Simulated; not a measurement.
SbAs: a phonon run with cutoff 300 eV

Level of theory: DFT PBE, scalar-relativistic, plane waves, PAW.

Launched with:
```bash
dft run input.yaml --threads 1 --pin off --max-ram 2560MiB --backend cpu --events-out ev --progress --plain --runs-dir out
```

Input (bare energies are in eV):
```yaml
crystal:
  lattice:
    - [2.0687650764, 1.1944020738, 3.3782803021]
    - [-2.0687650764, 1.1944020738, 3.3782803021]
    - [0.0, -2.3888041475, 3.3782803021]
  atoms:
    - { symbol: Sb, position: [0.5, 0.5, 0.5] }
    - { symbol: As, position: [0.0, 0.0, 0.0] }
basis:
  ecutwfc: 300
kpoints:
  mp_grid: { grid: [12, 12, 12] }
hamiltonian:
  xc: pbe
scf:
  occupations: { method: fermi_dirac, width: 0.15 }
output:
  eigenvalues: true
phonons:
  method: dfpt
```

From the output:
```
--- Phonons (Γ-DFPT): 2 representative perturbations + reference, on 189 of 1728 k-points (Σ response iterations 6) ---
  k mesh reduced under 6 symmetry operations, with k and −k counted as one. Each operation leaves every solved perturbation unchanged. A smaller set is not used because it would not reduce the number of displacements ...
  ASR residual: 1.534e-4 → 0.000e0 eV/Å²; symmetrization residual: 1.878e-5 eV/Å²
  ASR residual per site (eV/Å²): 3.79e-5 1.53e-4
  Γ frequencies (cm⁻¹): -135.47 -135.47 -135.47 0.00 0.00 0.00
  non-analytic LO–TO correction: not included (Born effective charges unavailable; polar crystals: no LO–TO splitting at Γ)
```

The run took 65 s on 1 thread of Intel(R) Xeon(R) Processor @ 2.50GHz (Skylake/Cascade Lake) (shared host), peak memory 0.69 GiB.

Beside the reference run (Plane waves to 420 eV; Γ-centred k mesh 12×12×12; Fermi-Dirac smearing of 0.15 eV. No spin polarisation. Phonons by linear response, acoustic sum rule imposed.), the optical modes at Γ (cm⁻¹, by rank, no LO field; i marks imaginary):
```tsv
setting	mode 1	mode 2	mode 3
reference run	139i	139i	139i
cutoff 300 eV	135i	135i	135i
```

In a metal, frequencies and elastic constants depend on the k mesh and the smearing, soft modes and shear constants most. Spin–orbit coupling is left out, which matters for heavy elements. A semilocal functional can close a gap that the real compound has.